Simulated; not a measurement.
Lattice vibrations of SnS at Γ at 16 GPa

Computed with an electronic-structure code, DFT PBEsol, scalar-relativistic, plane waves, PAW. Plane waves to 420 eV; Γ-centred k mesh 12×12×12; fixed occupations. No spin polarisation. Phonons by linear response, acoustic sum rule imposed.

The cell, relaxed at 16 GPa:
```xyz
2
Lattice="0.0000 2.7018 2.7018 2.7018 0.0000 2.7018 2.7018 2.7018 0.0000" Properties=species:S:1:pos:R:3 pbc="T T T"
Sn    2.7018    2.7018    2.7018
S     0.0000    0.0000    0.0000
```

Spin–orbit coupling is left out, which matters for heavy elements. Other phases may be more stable at this pressure. The bands were filled as in an insulator; under compression the gap may have closed between mesh points.

Optical modes at Γ; i marks an imaginary frequency:
```tsv
frequency (cm⁻¹)	degeneracy
166	3
```

All 3 optical modes at Γ are real: no displacement of atoms at fixed cell lowers the energy to second order. Strains and modes at other wave vectors aren't tested by this run.

This rock-salt form isn't the usual stable structure of the compound at low pressure.

Cost: 1 run of about 0.2 core-minutes, on Intel Xeon 6975P-C (Granite Rapids) (shared hosts).